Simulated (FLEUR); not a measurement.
# GaAs under changes of volume

One of the cells (22.742 Å³/atom); the others are scaled copies at fixed shape and fractional positions:

```xyz
4
Lattice="3.9936 0.0000 0.0000 -1.9968 3.4586 0.0000 0.0000 0.0000 6.5861" Properties=species:S:1:pos:R:3 pbc="T T T"
As    1.9968    1.1529    5.7564
As    0.0000    2.3057    2.4633
Ga    1.9968    1.1529    3.2929
Ga    0.0000    2.3057    6.5860
```

Measurements of this composition are mostly on another form, of space group No. 216.

```yaml
Program: FLEUR MaX-R8.1 (later development tree)
Functional: SCAN
Potentials_or_basis: all-electron
Basis: FLAPW
Kmax: 4.71 1/bohr
k_mesh: 8 × 8 × 4
Occupations: fermi-dirac, width 0.05 eV
Spin: no spin polarisation
```

| volume (Å³/atom) | energy over the lowest point (meV/atom) | gap on the mesh (eV) |
| --- | --- | --- |
| 21.377 | 16.99 | 1.10 |
| 21.832 | ? | ? |
| 22.742 | 0.00 | 0.73 |
| 23.652 | 9.62 | 0.42 |
| 24.106 | 19.40 | 0.28 |

Task: What does the run at 21.832 Å³/atom give?

Result: Energy over the lowest point 6.49 meV/atom; gap on the mesh 1.05 eV.

Worked out: A Birch-Murnaghan fit of order 2 (a polynomial in V^(-2/3)) to the other rows has its minimum at 22.63 Å³/atom with B0 = V·E''(V) = 72 GPa at fixed shape and positions, which overstates the stiffness. It gives 6.58 meV/atom at 21.832 Å³/atom, against the run's 6.49. A parabola through the other rows of the gap, of slope -5.82 eV per unit of ln V (its deformation potential) there, gives 0.98 eV, against the run's 1.05.

Energies are extrapolated to zero smearing.

Caveats: the meta-GGA is that of a development version, with a GGA for the radial functions and cores and without core tails.

A mesh can miss the band edges. Spin-orbit coupling on As, Ga is left out.

Run times: 5 timed runs behind this (SCAN equation of state; inputs of 4 atoms) needed 16 to 20 min of wall time each (median 18 min), on one thread of Arm Neoverse V1. Launch command: `inpgen -f crystal.txt -profile fastHighL; fleur_MPI`. The hosts were shared, so the times are rough.
